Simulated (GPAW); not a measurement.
Here is a GPAW 26.7.0 calculation.

Contents of run.py:

```python
import numpy as np
from ase import Atoms
from ase.dft.bandgap import bandgap
from ase.io import write
from gpaw import GPAW, PW
from gpaw.response.df import DielectricFunction

atoms = Atoms(['Ba', 'O'],
              cell=[[0.0, 2.693861799, 2.693861799],
                    [2.693861799, 0.0, 2.693861799],
                    [2.693861799, 2.693861799, 0.0]],
              scaled_positions=[[0.0, 0.0, 0.0],
                                [0.5, 0.5, 0.5]],
              pbc=True)

calc = GPAW(mode=PW(600),
            xc='PBE',
            kpts={'size': (7, 7, 7), 'gamma': True},
            occupations={'name': 'fermi-dirac', 'width': 0.001},
            nbands=16,
            convergence={'density': 1e-06},
            maxiter=150,
            txt='gpaw.txt')
atoms.calc = calc
energy = atoms.get_potential_energy()
calc.write('gs.gpw')
write('result.traj', atoms)
print(f'Energy: {energy:.6f} eV')
print('Fermi level:', round(calc.get_fermi_level(), 4), 'eV')
print(f'Gap: {bandgap(calc)[0]:.4f} eV, direct: {bandgap(calc, direct=True)[0]:.4f} eV')

for size in [(21, 21, 21)]:
    name = 'x'.join(str(n) for n in size)
    dense = calc.fixed_density(kpts={'size': size, 'gamma': True},
                               nbands=34, convergence={'bands': 28, 'eigenstates': 1e-7},
                               update_fermi_level=True, txt=f'dense-{name}.txt')
    dense.write(f'{name}.gpw', mode='all')
    df = DielectricFunction(f'{name}.gpw', frequencies=np.array([0.0]), hilbert=False, eta=0.001,
                            ecut=80, nbands=28, intraband=False, txt=f'df-{name}.txt')
    for xc in ['RPA']:
        for direction in ['x', 'y', 'z', [0, 1, 1], [1, 0, 1], [1, 1, 0]]:
            e0, e = df.get_macroscopic_dielectric_constant(xc=xc, direction=direction)
            print(f'{name} {xc} {direction}: {e0:.4f} without, {e:.4f} with local fields')
```

Potentials or basis: GPAW PAW data sets (gpaw-data 1.2.1), pw.

The run is started by

```console
$ OMP_NUM_THREADS=1 python run.py
```

Q: Estimate the electronic dielectric tensor (diagonal).

A: 4.12.

Q: What does it give for the band gap on the k mesh?

A: 1.83 eV, indirect (least direct gap 2.04 eV).

Electronic dielectric tensor:
```
4.12 0.00 0.00
0.00 4.12 0.00
0.00 0.00 4.12
```

Caveat: the long-wavelength limit can be off by a per cent or two; spin-orbit coupling is left out, which moves the levels of the heavy elements; an odd mesh through Γ misses points on the zone boundary, where band edges often lie. Expect the measured gap to be larger: semilocal functionals such as PBE lack the derivative discontinuity.

Cost: the GPAW run behind this (2 atoms in its input) took 5.5 min of wall time on one thread of Arm Neoverse V1. The host was shared with other jobs, which can slow a run.
